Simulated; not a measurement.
# CuO: the effect of functional

CuO:

```xyz
6
Lattice="4.1609 0.0000 0.0000 0.0000 4.1609 0.0000 0.0000 0.0000 3.8876" Properties=species:S:1:pos:R:3 pbc="T T T"
Cu    2.0805    0.0000    1.9438
Cu    0.0000    2.0805    1.9438
Cu    0.0000    0.0000    0.0000
O     0.0000    0.0000    1.9438
O     2.0805    0.0000    0.0000
O     0.0000    2.0805    0.0000
```

Measurements of this composition are mostly on another form, of space group No. 15.

Alike in all runs:

* Program: an electronic-structure code
* Task: projected density of states
* Potentials or basis: built-in PAW
* k mesh: 7 × 7 × 7
* Occupations: fermi-dirac, width 0.05 eV
* Spin: no spin polarisation

| functional | cutoff | pressure (GPa) |
| --- | --- | --- |
| LDA | 420 eV (not typed: the program's choice for these potentials) | -11.5 |
| PBE | 420 eV (not typed: the program's choice for these potentials) | 1.8 |
| PBEsol | 420 eV (not typed: the program's choice for these potentials) | -5.5 |
| RPBE | 420 eV (not typed: the program's choice for these potentials) | 6.7 |
| revPBE | 420 eV (not typed: the program's choice for these potentials) | 5.3 |
| BLYP | 420 eV (not typed: the program's choice for these potentials) | 7.5 |
| r2SCAN | 500 eV (not typed: the program's choice for these potentials) | ? |

**Question.** What does the run with functional r2SCAN give?

**Answer.** Pressure -4.8 GPa.

Caveats: an odd number of electrons without spin polarisation forces a metal; a magnetic or distorted state may lie lower; the run has no spin polarisation; semilocal functionals often make such compounds metallic where correlation or magnetic order opens a gap, which also shifts bond lengths; the PAW data sets come from PBE, with cores solved anew for the run's functional, which leaves a small shift of forces and pressure (some runs).

Cost: 7 timed runs behind this (inputs of 6 atoms) needed 12 to 22 s of wall time each (median 12 s), on 2 threads of Arm Neoverse V2. Launch command: `dft run input.yaml --threads 2 --pin off --max-ram 5632MiB --backend cpu --events-out ev --progress --plain --runs-dir out`. The hosts were shared with other jobs. The program was a development build.
